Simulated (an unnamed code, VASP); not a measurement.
TiSi in VASP and in the unnamed code

Contents of INCAR:

```
PREC = Accurate ; ENCUT = 520
EDIFF = 1E-6 ; ISMEAR = 0
SIGMA = 0.15 ; LREAL = F
LASPH = T ; NELM = 100
ALGO = Fast ; ISIF = 2
LWAVE = F ; LCHARG = T
GGA = PS ; LELF = T
LVHAR = T ; NBANDS = 15
```

KPOINTS

```
Automatic mesh
0
Gamma
  12 18 18
```

The input POSCAR:

```
TiSi
1.0
    3.7989490000      0.0000000000      0.0000000000
    0.0000000000      1.8066970000      2.1394810000
    0.0000000000     -1.8066970000      2.1394810000
Ti Si
1 1
Direct
    0.0000000000      0.0448360000      0.0448360000
    0.5000000000      0.5566640000      0.5566640000
```

Input for the unnamed code:

```yaml
crystal:
  lattice:
    - [3.798949, 0.0, 0.0]
    - [0.0, 1.806697, 2.139481]
    - [0.0, -1.806697, 2.139481]
  atoms:
    - { symbol: Ti, position: [0.0, 0.044836, 0.044836] }
    - { symbol: Si, position: [0.5, 0.556664, 0.556664] }
basis:
  ecutwfc: 420
kpoints:
  mp_grid: { grid: [12, 18, 18] }
hamiltonian:
  xc: pbesol
scf:
  occupations: { method: gaussian, width: 0.15 }
output:
  forces: true
  stress: true
  eigenvalues: true
```

The cell comes from a database or a generator and needn't be the stable form of this composition.

Alike in both runs: task single point; functional PBEsol; k mesh 12 × 18 × 18; occupations gaussian, width 0.15 eV; no spin polarisation.

|  | VASP | unnamed code |
| --- | --- | --- |
| version | VASP 6.6.1 | unnamed code |
| potentials or method | VASP PAW PBE potentials, release 64 (Ti_sv, Si) | scalar-relativistic, plane waves, PAW |
| plane-wave cutoff (eV) | 520 | 420 |
| valence electrons in the cell | 16 | 16 |

```csv
,VASP,unnamed code,unnamed code less VASP
gap on the k mesh at the Fermi level (eV),none,none,-
pressure (GPa),-4.4,-4.4,-0.06
largest component of the traceless stress (GPa),1.01,0.94,-0.076
rms of the force components (eV/Å),0.021,0.021,-0.0003
```

Atom by atom the forces differ by 0.000 eV/Å (rms over components). A gap of «none» marks a metal or a gap that the smearing closes.

Caveats: the PAW data sets were made with another functional, which shifts forces and pressure a little (VASP).
